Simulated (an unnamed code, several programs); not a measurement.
Ca3AsCl3 (Pm-3m) from a database of computed structures, relaxed with PBE in the unnamed code (plane waves, PAW): space group Pm-3m (No. 221), cubic; a = 5.779 Å in the conventional setting, 27.57 Å³ an atom. Ca has 2 As at 2.89 Å and 4 Cl at 2.89 Å; As has 6 Ca at 2.89 Å; Cl has 4 Ca at 2.89 Å. The cell was then scaled with its shape and fractional coordinates held. (Simulation; spin polarisation is off.)

```csv
V (Å³/atom),E (meV/atom)
25.914,12.94
27.568,0.00
28.395,2.77
29.222,10.54
```

(1) Pass a cubic E = c₀ + c₁u + c₂u² + c₃u³, with u = V − 27.775 Å³, through these points.

(2) Where is the minimum, and what bulk modulus follows?

(3) Predict the energy and the pressure at the withheld volume, 26.741 Å³.

Answers

(1) c₀ = 0.18, c₁ = +1.719, c₂ = 4.132, c₃ = -0.2564 (meV and Å³).

(2) dE/du = 0 at u = -0.204, so V₀ = 27.57 Å³. B = V₀ d²E/dV² = 27.57 × (2c₂ + 6c₃u) = 27.57 × 8.578 = 237 meV/Å³, and 1 meV/Å³ is 0.16022 GPa: 38 GPa. A third-order Birch-Murnaghan fit to all five points gives 27.57 Å³ and 38 GPa.

(3) With u = -1.034: E ≈ 3.10 meV and P = −dE/dV ≈ +1.23 GPa. The run gives 3.06 meV and, from its stress, +1.22 GPa.

Timing: 5 of the runs behind this (PBE single point; inputs of 7 atoms) took 2.6 to 3 s of wall time each (median 2.8 s), on 2 threads of Arm Neoverse V2. Launch command: `dft run input.yaml --threads 2 --pin off --max-ram 3686MiB --backend cpu --events-out ev --progress --plain --runs-dir out`. The hosts were shared, so the times are rough. The unnamed code was a development build.
